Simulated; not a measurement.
Input and command of a plane-wave DFT calculation:

```yaml
crystal:
  lattice:
    - [3.965421, 0.0, 0.0]
    - [0.0, 3.965421, 0.0]
    - [0.0, 0.0, 5.256871]
  atoms:
    - { symbol: "Y", position: [0.0, 0.0, 0.5] }
    - { symbol: Cr, position: [0.0, 0.5, 0.0] }
    - { symbol: Cr, position: [0.5, 0.0, 0.0] }
    - { symbol: Si, position: [0.5, 0.5, 0.271013] }
    - { symbol: Si, position: [0.5, 0.5, 0.728987] }
    - { symbol: C, position: [0.0, 0.0, 0.0] }
basis:
  ecutwfc: 500
kpoints:
  mp_grid: { grid: [10, 10, 8] }
hamiltonian:
  xc: r2scan
scf:
  occupations: { method: gaussian, width: 0.1 }
  lower_state_search: "off"
output:
  forces: true
  stress: true
  eigenvalues: true
```

```bash
dft run input.yaml --threads 1 --pin off --max-ram 2560MiB --backend cpu --events-out ev --progress --plain --runs-dir out
```

Processor: Arm Neoverse V1, 1 thread, on a host shared with other jobs.

Q: Estimate time, memory and problem size.

A: About 41 s on 1 thread of Arm Neoverse V1 (shared host), peak memory 0.7 GiB. It solves 32 bands at 105 k points (the mesh reduced by the symmetry that the task leaves, which can be less than the crystal's) with about 2059 plane waves, in 8 SCF iterations.
